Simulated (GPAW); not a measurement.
Input of a GPAW 26.7.0 run:

run.py

```python
from ase import Atoms
from ase.dft.bandgap import bandgap
from ase.io import write
from ase.units import GPa
from gpaw import GPAW, PW

atoms = Atoms(['Ga', 'Ni'],
              cell=[[2.886, 0.0, 0.0],
                    [0.0, 2.886, 0.0],
                    [0.0, 0.0, 2.886]],
              scaled_positions=[[0.0, 0.0, 0.0],
                                [0.5, 0.5, 0.5]],
              pbc=True)
atoms.set_initial_magnetic_moments([0.0, 1.0])

calc = GPAW(mode=PW(600),
            xc='PBE',
            kpts={'size': (9, 9, 9), 'gamma': True},
            occupations={'name': 'methfessel-paxton', 'order': 0, 'width': 0.05},
            nbands=20,
            convergence={'density': 1e-05, 'energy': 1e-05},
            maxiter=150,
            txt='gpaw.txt')
atoms.calc = calc
energy = atoms.get_potential_energy()
forces = atoms.get_forces()
stress = atoms.get_stress()
calc.write('gs.gpw')
write('result.traj', atoms)
print(f'Energy: {energy:.6f} eV')
print('Forces (eV/A):')
print(forces.round(4))
print('Stress (GPa):', (stress / GPa).round(3))
print('Moments:', calc.get_magnetic_moments().round(3))
print('Fermi level:', round(calc.get_fermi_level(), 4), 'eV')
print(f'Gap: {bandgap(calc)[0]:.4f} eV, direct: {bandgap(calc, direct=True)[0]:.4f} eV')
```

Potentials or basis: GPAW PAW data sets (gpaw-data 1.2.1), pw.

Command:

```console
$ OMP_NUM_THREADS=1 python run.py
```

Q: What does it give for the pressure?

A: 7.3 GPa.

Q: Predict the band gap on the k mesh.

A: None (metal or under the smearing width).

Q: Estimate the net moment.

A: 0.00 μB per cell.

Caveat: the stock nickel data set gives pressures a few GPa off other programs.

Timing: the PBE single point behind this (2 atoms in its input) took 23 s of wall time on one thread of Intel Xeon Platinum 8375C (Ice Lake). The host was shared, so the time is rough.
